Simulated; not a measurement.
The system is NaBi.

```
Bi Na
1.0
     3.40520    0.00000    0.00000
     0.00000    3.40520    0.00000
     0.00000    0.00000    4.86714
Bi Na
1 1
Cartesian
  0.0000 0.0000 0.0000
  1.7026 1.7026 2.4336
```

The cell is a database's computed one.

- Program: an electronic-structure code
- Task: relaxation of cell and atoms
- Functional: HSEsol
- Potentials or basis: built-in PAW
- Cutoff: 420 eV (not typed: the program's choice for these potentials)
- k mesh: 4 × 4 × 3
- Occupations: fermi-dirac, width 0.05 eV
- Spin: no spin polarisation

At the start: volume 28.22 Å³/atom.

**Question.** Where does the relaxation end?

**Answer.** It ends after 14 steps and the volume is 26.23 Å³/atom (-7.0 %); space group P4/mmm (No. 123, to 0.05 Å).

The path:
| step | energy change (eV) | largest force (eV/Å) | volume (Å³) |
| --- | --- | --- | --- |
| 1 | 0.0000 | 0.0000 | 56.44 |
| 2 | -0.0197 | 0.0000 | 57.00 |
| 3 | -0.0658 | 0.0000 | 55.59 |
| 4 | -0.1292 | 0.0000 | 54.32 |
| 5 | -0.2909 | 0.0000 | 53.25 |
| 6 | -0.4281 | 0.0000 | 52.02 |
| 7 | -0.4965 | 0.0000 | 50.78 |
| 8 | -0.5013 | 0.0000 | 53.08 |
| 9 | -0.5034 | 0.0000 | 52.16 |
| 10 | -0.5034 | 0.0000 | 52.17 |
| 11 | -0.5072 | 0.0000 | 52.17 |
| 12 | -0.5075 | 0.0000 | 52.41 |
| 13 | -0.5075 | 0.0000 | 52.46 |
| 14 | -0.5075 | 0.0000 | 52.46 |

Final structure:
```yaml
crystal:
  lattice:
    - [3.83806, 0.00000, 0.00000]
    - [0.00000, 3.83806, 0.00000]
    - [0.00000, 0.00000, 3.56115]
  atoms:
    - { symbol: Bi, position: [0.00000, 0.00000, 0.00000] }
    - { symbol: Na, position: [0.50000, 0.50000, 0.50000] }
```

Caveat: the k mesh is coarse (spacing up to 0.46 Å⁻¹), so the values aren't converged, least of all with exact exchange; the plane-wave basis is chosen anew once the cell has moved, so the energies of steps on either side of that aren't comparable; the PAW data sets come from PBE, with cores solved anew for the run's functional, which leaves a small shift of forces and pressure.

Timing: the HSEsol cell relaxation behind this (2 atoms in its input) took 2.7 min of wall time on 2 threads of Intel Xeon at 2.7 GHz, with a peak memory of 0.79 GiB. Launch command: `dft run input.yaml --threads 2 --pin off --max-ram 5632MiB --backend cpu --events-out ev --progress --plain --runs-dir out`. The host was shared with other jobs. The program was a development build.
